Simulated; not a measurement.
HfPt, DFT, PBE, PAW with the program's default frozen-core files, fully relativistic files with spin-orbit coupling, run on 1 thread of Intel(R) Xeon(R) 6975P-C (Granite Rapids) on a shared host.

The geometry is COD entry 1522741, unchecked; take it as a test cell.

Command: `dft run input.yaml --threads 1 --pin off --max-ram 2048MiB --backend cpu --events-out ev --progress --plain --runs-dir out`

```yaml
crystal:
  lattice:
    - [3.23, 0.0, 0.0]
    - [0.0, 3.23, 0.0]
    - [0.0, 0.0, 3.23]
  atoms:
    - { symbol: Hf, position: [0.0, 0.0, 0.0] }
    - { symbol: Pt, position: [0.5, 0.5, 0.5] }
kpoints:
  mp_grid: { grid: [11, 11, 11] }
  band_path:
    path:
      - [0.0, 0.0, 0.0]
      - [0.0, 0.5, 0.0]
      - [0.5, 0.5, 0.0]
      - [0.0, 0.0, 0.0]
      - [0.5, 0.5, 0.5]
      - [0.0, 0.5, 0.0]
      - [0.5, 0.5, 0.5]
      - [0.5, 0.5, 0.0]
    npoints: 5
scf:
  occupations: { method: fermi_dirac, width: 0.03 }
hamiltonian:
  xc: pbe
  pseudopotentials: { kind: paw_fr }
output:
  forces: true
  stress: true
  eigenvalues: true
  efg: { contact_densities: true }
magnetization:
  noncollinear: true
  spin_orbit: true
```

(1) How large is the problem that the program sets up?

(2) Estimate the wall time.

(3) And the same cell and mesh by full-potential LAPW, asked for forces, stress, eigenvalues, noncollinear, spin_orbit and the same band path, on the same hardware?

Results:

(1) 56 irreducible k-points, 691 plane waves at Γ, 54 bands.

(2) 20 s of wall time for 10 SCF iterations. Times on shared machines scatter by tens of per cent.

(3) 3.4 min.
